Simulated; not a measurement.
AlCu:

```xyz
2
Lattice="2.9975 0.0000 0.0000 0.0000 2.9975 0.0000 0.0000 0.0000 2.9975" Properties=species:S:1:pos:R:3 pbc="T T T"
Cu    1.4988    1.4988    1.4988
Al    0.0000    0.0000    0.0000
```

The cell comes from a database or a generator and needn't be the stable form of this composition.

```yaml
Program: an electronic-structure code
Task: relaxation of cell and atoms
Functional: HSE03
Potentials_or_basis: built-in PAW
Cutoff: "420 eV (not typed: the program's choice for these potentials)"
k_mesh: 5 × 5 × 5
Occupations: fermi-dirac, width 0.05 eV
Spin: no spin polarisation
```

At the start: volume 13.47 Å³/atom.

Question: How do energy, volume and symmetry change on relaxing?

Answer: It ends after 4 steps and the volume is 13.85 Å³/atom (+2.8 %); space group Pm-3m (No. 221, to 0.05 Å).

Step by step:
| step | energy change (eV) | largest force (eV/Å) | volume (Å³) |
| --- | --- | --- | --- |
| 1 | 0.0000 | 0.0000 | 26.93 |
| 2 | -0.0049 | 0.0000 | 27.38 |
| 3 | -0.0057 | 0.0000 | 27.69 |
| 4 | -0.0065 | 0.0000 | 27.69 |

Final structure:
```
CELL_PARAMETERS angstrom
3.02547 0.00000 0.00000
0.00000 3.02547 0.00000
0.00000 0.00000 3.02547
ATOMIC_POSITIONS crystal
Cu 0.50000 0.50000 0.50000
Al 0.00000 0.00000 0.00000
```

Caveat: the k mesh is coarse (spacing up to 0.42 Å⁻¹), so the values aren't converged, least of all with exact exchange; the plane-wave basis is chosen anew once the cell has moved, so the energies of steps on either side of that aren't comparable; the PAW data sets come from PBE, with cores solved anew for the run's functional, which leaves a small shift of forces and pressure.

Run time: the HSE03 cell relaxation behind this (2 atoms in its input) took 25 s (wall time) on one NVIDIA H100 GPU, with 2 threads of AMD EPYC 7R13 (Zen 3). The host was shared, so the time is rough. The program was a development build.
